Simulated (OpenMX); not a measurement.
# MgS (F-43m) in OpenMX: notebook, part 2 of 2

OpenMX 3.8.5.

**3. Single point, LDA (atom 2 moved by [0.0, -0.0354, -0.0354] A)**

MgS.dat

```
System.CurrrentDirectory             ./
System.Name                          MgS
DATA.PATH                            ./DFT_DATA13
level.of.stdout                      1
level.of.fileout                     1
Species.Number                       2
<Definition.of.Atomic.Species
  S   S7.0-s2p2d1f1          S_CA13
  Mg  Mg7.0-s3p2d1           Mg_CA13
Definition.of.Atomic.Species>

Atoms.Number                         2
Atoms.SpeciesAndCoordinates.Unit     FRAC
<Atoms.SpeciesAndCoordinates
    1  S     0.2500000000    0.2500000000    0.2500000000   3.000  3.000
    2  Mg   -0.0124792944    0.0000000000    0.0000000000   4.000  4.000
Atoms.SpeciesAndCoordinates>

Atoms.UnitVectors.Unit               Ang
<Atoms.UnitVectors
     0.0000000000    2.8331200468    2.8331200468
     2.8331200468    0.0000000000    2.8331200468
     2.8331200468    2.8331200468    0.0000000000
Atoms.UnitVectors>

scf.XcType                           LDA
scf.SpinPolarization                 off
scf.ElectronicTemperature            2500.0
scf.energycutoff                     700.0
scf.maxIter                          100
scf.EigenvalueSolver                 band
scf.Kgrid                            6 6 6
scf.Mixing.Type                      rmm-diisk
scf.Init.Mixing.Weight               0.05
scf.Min.Mixing.Weight                0.001
scf.Max.Mixing.Weight                0.3
scf.Mixing.History                   25
scf.Mixing.StartPulay                8
scf.criterion                        1.0e-8
MD.Type                              nomd
scf.eigen.lib                        lapack
scf.lapack.dste                      dstedc
scf.fixed.grid                       0.000000000000 0.000000000000 0.000000000000
```

Potentials or basis: OpenMX 2013 LDA set, S7.0-s2p2d1f1, Mg7.0-s3p2d1, grid cutoff 700 Ry.

The run is started by

```bash
$ openmx MgS.dat -nt 1 > MgS.std
```

MgS.out:

```text
Required cutoff energy (Ryd) for 3D-grids = 700.0000
      Used cutoff energy (Ryd) for 3D-grids = 753.0450, 753.0450, 753.0450
  Num. of grids of a-, b-, and c-axes = 54, 54, 54

  Num.Grid1.    54
  Num.Grid2.    54
  Num.Grid3.    54

  Cell_Volume =    306.917346182831 (Bohr^3)
  GridVol     =      0.001949127078 (Bohr^3)
  Cell vectors (bohr) of the grid cell (gtv)
    gtv_a =  0.000000000000,  0.099144825578,  0.099144825578
    gtv_b =  0.099144825578,  0.000000000000,  0.099144825578
    gtv_c =  0.099144825578,  0.099144825578,  0.000000000000
    |gtv_a| =  0.140211956971
    |gtv_b| =  0.140211956971
    |gtv_c| =  0.140211956971

***********************************************************

***********************************************************
                  SCF history at MD= 1
***********************************************************

   SCF=   1  NormRD=  1.000000000000  Uele= -13.513012397202
   SCF=   2  NormRD=  1.197532563193  Uele= -13.505490993395
   SCF=   3  NormRD=  1.156701182445  Uele= -13.502993280946
   SCF=   4  NormRD=  0.610786061610  Uele= -13.470127617317
   SCF=   5  NormRD=  0.378561424934  Uele= -13.461760298738
   SCF=   6  NormRD=  0.259834531174  Uele= -13.461464514197
   SCF=   7  NormRD=  0.184706968778  Uele= -13.463411162807
   SCF=   8  NormRD=  0.132170523501  Uele= -13.465609952993
   SCF=   9  NormRD=  0.003401765759  Uele= -13.472708410039
   SCF=  10  NormRD=  0.000591119527  Uele= -13.472333356628
   SCF=  11  NormRD=  0.000026594769  Uele= -13.472216477025
   SCF=  12  NormRD=  0.000005534369  Uele= -13.472220149553
   SCF=  13  NormRD=  0.000000411899  Uele= -13.472220009876
   SCF=  14  NormRD=  0.000000040326  Uele= -13.472219899319
   SCF=  15  NormRD=  0.000000002811  Uele= -13.472219919103
   SCF=  16  NormRD=  0.000000001662  Uele= -13.472219918976

***********************************************************
        Total energy (Hartree) at MD = 1
***********************************************************

  Uele.        -13.472219918976

  Ukin.         42.369421125771
  UH0.        -446.223186430284
  UH1.           0.018028454809
  Una.         -27.883425736476
  Unl.         -16.637910597158
  Uxc0.         -5.668402547360
  Uxc1.         -5.668402547360
  Ucore.       409.631929792209
  Uhub.          0.000000000000
  Ucs.           0.000000000000
  Uzs.           0.000000000000
  Uzo.           0.000000000000
  Uef.           0.000000000000
  UvdW           0.000000000000
  Utot.        -50.061948485849

  Note:
[... 19 lines left out ...]
  (see also PRB 72, 045121(2005) for the energy contributions)

  Chemical potential (Hartree)      -0.171937084415

***********************************************************
           Eigenvalues (Hartree) of SCF KS-eq.
***********************************************************

   Chemical Potential (Hatree) =  -0.17193708441482
   Number of States            =  13.99999999999990
   Eigenvalues
              Up-spin           Down-spin

   kloop=0
   k1=  -0.41667 k2=  -0.41667 k3=  -0.41666

    1   -1.73419598879187  -1.73419598879187
    2   -1.73413763658620  -1.73413763658620
    3   -1.73398867283443  -1.73398867283443
    4   -0.63815563076635  -0.63815563076635
    5   -0.35841678711106  -0.35841678711106
    6   -0.26157109002995  -0.26157109002995
    7   -0.25925373086094  -0.25925373086094
    8   -0.06482052659469  -0.06482052659469
    9    0.02762253458580   0.02762253458580
   10    0.03028878281717   0.03028878281717
   11    0.06216041914639   0.06216041914639
   12    0.21112151753186   0.21112151753186
   13    0.21252093935359   0.21252093935359
   [... 21 higher levels ...]

   kloop=1
   k1=  -0.41667 k2=  -0.41667 k3=  -0.25000

    1   -1.73420250559958  -1.73420250559958
    2   -1.73413377985584  -1.73413377985584
    3   -1.73398539899701  -1.73398539899701
    4   -0.63796737814563  -0.63796737814563
    5   -0.34415507166015  -0.34415507166015
    6   -0.27701607085397  -0.27701607085397
    7   -0.27001162503896  -0.27001162503896
    8   -0.04847243443086  -0.04847243443086
    9    0.00377013477924   0.00377013477924
   10    0.04420340868643   0.04420340868643
   11    0.06492101592554   0.06492101592554
   12    0.16160584347803   0.16160584347803
   13    0.23954773394786   0.23954773394786
   [... 21 higher levels ...]

   [... 105 further k-points ...]

   kloop=107
   k1=  -0.08333 k2=   0.41667 k3=   0.41667

    1   -1.73423542153578  -1.73423542153578
    2   -1.73405593236980  -1.73405593236980
    3   -1.73397088325049  -1.73397088325049
    4   -0.62804099583392  -0.62804099583392
    5   -0.35224155332644  -0.35224155332644
    6   -0.29132613369199  -0.29132613369199
    7   -0.28540502106663  -0.28540502106663
    8   -0.10438026032156  -0.10438026032156
    9   -0.04049944913878  -0.04049944913878
   10    0.14105665407686   0.14105665407686
   11    0.17756299616894   0.17756299616894
   12    0.18981148153869   0.18981148153869
   13    0.26619508250824   0.26619508250824
   [... 21 higher levels ...]

***********************************************************
                   Mulliken populations
***********************************************************

  Total spin moment (muB)   0.000000000

                    Up spin      Down spin     Sum           Diff
      1    S      3.120798766  3.120798766   6.241597532   0.000000000
      2   Mg      3.879201234  3.879201234   7.758402468   0.000000000

 Sum of MulP: up   =     7.00000 down          =     7.00000
              total=    14.00000 ideal(neutral)=    14.00000

  Decomposed Mulliken populations

    1    S          Up spin      Down spin     Sum           Diff
            multiple
  s           0    0.884072232  0.884072232   1.768144463   0.000000000
   sum over m      0.884072232  0.884072232   1.768144463   0.000000000
  s           1   -0.005268581 -0.005268581  -0.010537163   0.000000000
   sum over m     -0.005268581 -0.005268581  -0.010537163   0.000000000
   sum over m+mul  0.878803650  0.878803650   1.757607300   0.000000000
  px          0    0.763727687  0.763727687   1.527455374   0.000000000
  py          0    0.763700477  0.763700477   1.527400954   0.000000000
  pz          0    0.763700477  0.763700477   1.527400955   0.000000000
   sum over m      2.291128641  2.291128641   4.582257283   0.000000000
  px          1   -0.008775736 -0.008775736  -0.017551473   0.000000000
  py          1   -0.008787956 -0.008787956  -0.017575913   0.000000000
  pz          1   -0.008787957 -0.008787957  -0.017575914   0.000000000
   sum over m     -0.026351650 -0.026351650  -0.052703300   0.000000000
   sum over m+mul  2.264776991  2.264776991   4.529553983   0.000000000
  d3z^2-r^2   0    0.002140936  0.002140936   0.004281873   0.000000000
  dx^2-y^2    0    0.002141291  0.002141291   0.004282582   0.000000000
  dxy         0    0.004966299  0.004966299   0.009932599   0.000000000
  dxz         0    0.004966299  0.004966299   0.009932599   0.000000000
  dyz         0    0.004963069  0.004963069   0.009926138   0.000000000
   sum over m      0.019177895  0.019177895   0.038355790   0.000000000
   sum over m+mul  0.019177895  0.019177895   0.038355790   0.000000000
  f5z^2-3r^2  0   -0.000316636 -0.000316636  -0.000633272   0.000000000
  f5xz^2-xr^2 0   -0.008618116 -0.008618116  -0.017236232   0.000000000
  f5yz^2-yr^2 0   -0.008608825 -0.008608825  -0.017217649   0.000000000
  fzx^2-zy^2  0   -0.013585501 -0.013585501  -0.027171001   0.000000000
  fxyz        0   -0.000238767 -0.000238767  -0.000477534   0.000000000
  fx^3-3*xy^2 0   -0.005298602 -0.005298602  -0.010597204   0.000000000
  f3yx^2-y^3  0   -0.005293324 -0.005293324  -0.010586648   0.000000000
   sum over m     -0.041959770 -0.041959770  -0.083919541   0.000000000
   sum over m+mul -0.041959770 -0.041959770  -0.083919541   0.000000000

    2   Mg          Up spin      Down spin     Sum           Diff
            multiple
  s           0    0.257117362  0.257117362   0.514234723   0.000000000
   sum over m      0.257117362  0.257117362   0.514234723   0.000000000
  s           1    0.004969471  0.004969471   0.009938941   0.000000000
   sum over m      0.004969471  0.004969471   0.009938941   0.000000000
  s           2   -0.004839898 -0.004839898  -0.009679796   0.000000000
   sum over m     -0.004839898 -0.004839898  -0.009679796   0.000000000
   sum over m+mul  0.257246934  0.257246934   0.514493868   0.000000000
  px          0    1.001062639  1.001062639   2.002125277   0.000000000
  py          0    1.001061120  1.001061120   2.002122240   0.000000000
  pz          0    1.001061116  1.001061116   2.002122233   0.000000000
   sum over m      3.003184875  3.003184875   6.006369749   0.000000000
  px          1    0.142636633  0.142636633   0.285273266   0.000000000
  py          1    0.142549726  0.142549726   0.285099452   0.000000000
  pz          1    0.142549742  0.142549742   0.285099483   0.000000000
   sum over m      0.427736101  0.427736101   0.855472201   0.000000000
   sum over m+mul  3.430920975  3.430920975   6.861841951   0.000000000
  d3z^2-r^2   0    0.028092527  0.028092527   0.056185055   0.000000000
  dx^2-y^2    0    0.028123111  0.028123111   0.056246222   0.000000000
  dxy         0    0.044933354  0.044933354   0.089866709   0.000000000
  dxz         0    0.044933353  0.044933353   0.089866705   0.000000000
  dyz         0    0.044950979  0.044950979   0.089901958   0.000000000
   sum over m      0.191033324  0.191033324   0.382066649   0.000000000
   sum over m+mul  0.191033324  0.191033324   0.382066649   0.000000000

***********************************************************
       xyz-coordinates (Ang) and forces (Hartree/Bohr)
***********************************************************

<coordinates.forces
  2
    1     S     1.41656   1.41656   1.41656   0.000514919794 -0.003770498126 -0.003770497867
    2    Mg     0.00000   2.79776   2.79776  -0.000509758466  0.003746900752  0.003746900506
coordinates.forces>

***********************************************************
       Fractional coordinates of the final structure
***********************************************************

     1      S     0.25000000000000   0.25000000000000   0.25000000000000
     2     Mg     0.98752070560000   0.00000000000000  -0.00000000000000
```

These settings aren't checked as converged (typed here: scf.ElectronicTemperature = 2500; scf.eigen.lib = lapack; scf.lapack.dste = dstedc): the numbers below hold their error.

What came out:

| Item | Value |
| --- | --- |
| Free energy | -1362.2551 eV |
| Largest force | 0.275 eV/Å |
| Mulliken charges | S -0.24; Mg +0.24 e |

Caveat: Mulliken charges move with the basis; the shifted mesh misses Γ and other band edges, so no gap is listed; the basis of atomic orbitals isn't converged, which shifts pressures, moduli and gaps.
